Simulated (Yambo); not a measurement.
A run of Yambo 5.3.0:

optics10.in

```
optics
chi
Chimod= "IP"
% BndsRnXd
 1 | 34 |
%
% LongDrXd
 0 | 0 | 1 |
%
% QpntsRXd
 1 | 1 |
%
% EnRngeXd
 0 | 30 | eV
%
% DmRngeXd
 0.2 | 0.2 | eV
%
ETStpsXd= 300
```

Contents of scf.in:

```
&CONTROL
  calculation = 'scf'
  prefix = 'pwscf'
  outdir = './tmp'
  pseudo_dir = './pseudo'
/
&SYSTEM
  ibrav = 0
  A = 4.00279007
  nat = 2
  ntyp = 2
  ecutwfc = 80
  nbnd = 15
  occupations = 'smearing'
  smearing = 'fd'
  degauss = 0.00367493
  force_symmorphic = .true.
/
&ELECTRONS
  conv_thr = 4d-10
  electron_maxstep = 120
  mixing_beta = 0.5
/
ATOMIC_SPECIES
As    74.9216 As.upf
Al    26.9815 Al.upf
CELL_PARAMETERS alat
   0.0000000000    0.7071067806    0.7071067806
   0.7071067806    0.0000000000    0.7071067806
   0.7071067806    0.7071067806    0.0000000000
ATOMIC_POSITIONS alat
As     1.0606601710    1.0606601710    1.0606601710
Al     0.0000000000    0.0000000000    0.0000000000
K_POINTS automatic
8 8 8 0 0 0
```

File nscf.in:

```
&CONTROL
  calculation = 'nscf'
  prefix = 'pwscf'
  outdir = './tmp'
  pseudo_dir = './pseudo'
/
&SYSTEM
  ibrav = 0
  A = 4.00279007
  nat = 2
  ntyp = 2
  ecutwfc = 80
  nbnd = 129
  occupations = 'fixed'
  force_symmorphic = .true.
/
&ELECTRONS
  conv_thr = 1d-08
  diago_full_acc = .true.
  diago_thr_init = 1d-06
/
ATOMIC_SPECIES
As    74.9216 As.upf
Al    26.9815 Al.upf
CELL_PARAMETERS alat
   0.0000000000    0.7071067806    0.7071067806
   0.7071067806    0.0000000000    0.7071067806
   0.7071067806    0.7071067806    0.0000000000
ATOMIC_POSITIONS alat
As     1.0606601710    1.0606601710    1.0606601710
Al     0.0000000000    0.0000000000    0.0000000000
K_POINTS automatic
4 4 4 0 0 0
```

Potentials or basis: PseudoDojo 0.4.1 SR LDA standard.

Command:

```sh
$ OMP_NUM_THREADS=1 pw.x -in scf.in > scf.out
$ OMP_NUM_THREADS=1 pw.x -in nscf.in > nscf.out
$ cd tmp/pwscf.save; p2y; mv SAVE ../..; cd ../..
$ OMP_NUM_THREADS=1 yambo
$ OMP_NUM_THREADS=1 yambo -F optics10.in -J optics10 -C optics10_out
```

Hardware: 1 thread of Arm Neoverse V1, on a shared host.

Problem. Estimate the wall time of this run.

Solution. It took 68 s on 1 thread of Arm Neoverse V1, on a shared host.
